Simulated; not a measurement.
# InGaAs2: how settings move the results

The task here is to estimate one member of a computed series from the others.

Computed with an electronic-structure code (DFT PBEsol, scalar-relativistic, plane waves, PAW, unless a step's input says otherwise).

1 further run of the same task is left out (set aside as unsound or not needed). Runs told in other sessions of the task aren't counted.

### Starting point

It takes space group R3m (No. 160, trigonal). The conventional cell has a = 4.229 Å, b = 4.229 Å, c = 20.702 Å, α = 90.00°, β = 90.00°, γ = 120.00°. In (site symmetry 3m) is surrounded by 4 As at 2.62 to 2.68 Å. Around Ga (site symmetry 3m) lie 4 As at 2.48 to 2.56 Å. As (site symmetry 3m) has 1 Ga at 2.48 Å and 3 In at 2.62 Å in its first shell of neighbours. As (site symmetry 3m) is surrounded by 3 Ga at 2.56 Å and 1 In at 2.68 Å.

As a file:

```cif
data_structure
_symmetry_space_group_name_H-M 'R3m:H'
_symmetry_Int_Tables_number 160
_cell_length_a 4.2288
_cell_length_b 4.2288
_cell_length_c 20.7015
_cell_angle_alpha 90.000
_cell_angle_beta 90.000
_cell_angle_gamma 120.000
_cell_volume 320.61
loop_
_atom_site_label
_atom_site_type_symbol
_atom_site_symmetry_multiplicity
_atom_site_Wyckoff_symbol
_atom_site_fract_x
_atom_site_fract_y
_atom_site_fract_z
_atom_site_occupancy
In1 In 3 a 0.33333 0.66667 0.29152 1
Ga1 Ga 3 a 0.00000 0.00000 0.12479 1
As1 As 3 a 0.00000 0.00000 0.00475 1
As2 As 3 a 0.33333 0.66667 0.16227 1
```

The structure comes from the Materials Project (structure only); it is used as listed.

### The base input

Contents of input.yaml:

```yaml
crystal:
  lattice:
    - [2.1144150349, 1.2207580896, 6.9005105933]
    - [-2.1144150349, 1.2207580896, 6.9005105933]
    - [0.0, -2.4415161791, 6.9005105933]
  atoms:
    - { symbol: In, position: [0.624858, 0.624858, 0.624858] }
    - { symbol: Ga, position: [0.124789, 0.124789, 0.124789] }
    - { symbol: As, position: [0.00475, 0.00475, 0.00475] }
    - { symbol: As, position: [0.495604, 0.495604, 0.495604] }
basis:
  ecutwfc: 420
kpoints:
  mp_grid: { grid: [12, 12, 12] }
hamiltonian:
  xc: pbesol
scf:
  occupations: { method: gaussian, width: 0.1 }
output:
  forces: true
  stress: true
  eigenvalues: true
  populations: true
```

It was run beforehand and gave: -4723.8813 eV/atom at zero smearing, pressure -2.68 GPa, largest force 0.042 eV/Å, no gap on the mesh, in 8 SCF cycles and 60 s.

Set-up of the first run:

Contents of input.yaml:

```yaml
crystal:
  lattice:
    - [2.1144150349, 1.2207580896, 6.9005105933]
    - [-2.1144150349, 1.2207580896, 6.9005105933]
    - [0.0, -2.4415161791, 6.9005105933]
  atoms:
    - { symbol: In, position: [0.624858, 0.624858, 0.624858] }
    - { symbol: Ga, position: [0.124789, 0.124789, 0.124789] }
    - { symbol: As, position: [0.00475, 0.00475, 0.00475] }
    - { symbol: As, position: [0.495604, 0.495604, 0.495604] }
basis:
  ecutwfc: 420
kpoints:
  mp_grid: { grid: [1, 1, 1] }
hamiltonian:
  xc: pbesol
scf:
  occupations: { method: gaussian, width: 0.1 }
output:
  forces: true
  stress: true
  eigenvalues: true
```

Command:

```bash
> dft run input.yaml --threads 1 --pin off --max-ram 2560MiB --backend cpu --events-out ev --progress --plain --runs-dir out
```

Steps of the session up to this table: K-point mesh: 1×1×1; K-point mesh set to 3×3×3; K-point mesh: 6×6×6; K-point mesh set to 18×18×18.

One of the session's tables, all rows but one given; the rest of the session is left out.

It belongs to the step «What the k-point mesh changes». 

| mesh | ΔE (meV/atom) | pressure (GPa) | largest change of a force component (eV/Å) |
| --- | --- | --- | --- |
| 1×1×1 | 4157 | 33.43 | 3.392 |
| 3×3×3 | 124 | -1.76 | 0.132 |
| 6×6×6 | ? | ? | ? |
| 12×12×12 | 0.11 | -2.68 | 0.002 |
| 18×18×18 | 0.00 | -2.68 | 0.000 |

Estimate the missing values for 6×6×6.

As computed: ΔE (meV/atom): 5.41; pressure (GPa): -2.65; largest change of a force component (eV/Å): 0.014. In the column «ΔE (meV/atom)» it lies between 12×12×12 (0.11) and 3×3×3 (124).

Timing: 6 of the runs behind this (PBEsol single point; inputs of 4 atoms) took 2.3 s to 2.8 min of wall time each (median 10 s), on one thread of Arm Neoverse V2 or virtual AMD Turin (Zen 5). The hosts were shared with other jobs. The program was a development build.
